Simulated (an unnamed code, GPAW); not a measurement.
Given: the input of a run of GPAW 26.7.0 (ASE script) on YZn. The cell comes from a database or a generator and needn't be the stable form of this composition.

File run.py:

```python
from ase.dft.bandgap import bandgap
from ase.io import read, write
from ase.units import GPa
from gpaw import GPAW, PW, setup_paths

setup_paths.insert(0, '.')

atoms = read('POSCAR')

calc = GPAW(mode=PW(600),
            xc='PBEsol',
            kpts={'size': (8, 8, 8), 'gamma': True},
            occupations={'name': 'methfessel-paxton', 'order': 0, 'width': 0.05},
            nbands=22,
            convergence={'density': 1e-05, 'energy': 1e-05},
            maxiter=150,
            txt='gpaw.txt')
atoms.calc = calc
energy = atoms.get_potential_energy()
forces = atoms.get_forces()
stress = atoms.get_stress()
calc.write('gs.gpw')
write('result.traj', atoms)
print(f'Energy: {energy:.6f} eV')
print('Forces (eV/A):')
print(forces.round(4))
print('Stress (GPa):', (stress / GPa).round(3))
print('Fermi level:', round(calc.get_fermi_level(), 4), 'eV')
print(f'Gap: {bandgap(calc)[0]:.4f} eV, direct: {bandgap(calc, direct=True)[0]:.4f} eV')
```

Contents of POSCAR:

```
YZn
1.0
    0.0000000000      2.9629870000      2.9629870000
    2.9629870000      0.0000000000      2.9629870000
    2.9629870000      2.9629870000      0.0000000000
Y Zn
1 1
Direct
    0.0000000000      0.0000000000      0.0000000000
    0.5000000000      0.5000000000      0.5000000000
```

Potentials or basis: PAW data sets generated in the run's folder for this functional, pw.

Run with:

```bash
$ gpaw-setup -f PBEsol Y Zn
$ OMP_NUM_THREADS=1 python run.py
```

Problem. What does the same run look like in the unnamed code? Potentials or basis there: all-electron LAPW, scalar-relativistic.

Solution. As run (cutoffs and basis follow the program's own potentials, and thresholds, step limits or extra output files can differ):

File input.yaml:

```yaml
crystal:
  lattice:
    - [0.0, 2.962987, 2.962987]
    - [2.962987, 0.0, 2.962987]
    - [2.962987, 2.962987, 0.0]
  atoms:
    - { symbol: "Y", position: [0.0, 0.0, 0.0] }
    - { symbol: Zn, position: [0.5, 0.5, 0.5] }
kpoints:
  mp_grid: { grid: [8, 8, 8] }
scf:
  occupations: { method: gaussian, width: 0.05 }
hamiltonian:
  xc: pbesol
  pseudopotentials: { kind: all_electron, lapw: { basis_error: 0.001 } }
output:
  forces: true
  stress: true
  eigenvalues: true
```

Potentials or basis: all-electron LAPW, scalar-relativistic.

Launch:

```sh
$ dft run input.yaml --threads 1 --pin off --max-ram 3072MiB --backend cpu --events-out ev --progress --plain --runs-dir out
```

Both were run:

|  | GPAW | unnamed code |
| --- | --- | --- |
| Pressure | -2.7 GPa | -2.6 GPa |

Where the unnamed code's input types no cutoff or centring, it takes its own default and a Γ-centred mesh.

Pressure is positive in compression.

Wall-clock times with 2 atoms in the input: PBEsol single point in the unnamed code, 7.3 s, on one thread of Arm Neoverse V1. The hosts were shared with other jobs. The unnamed code was a development build.
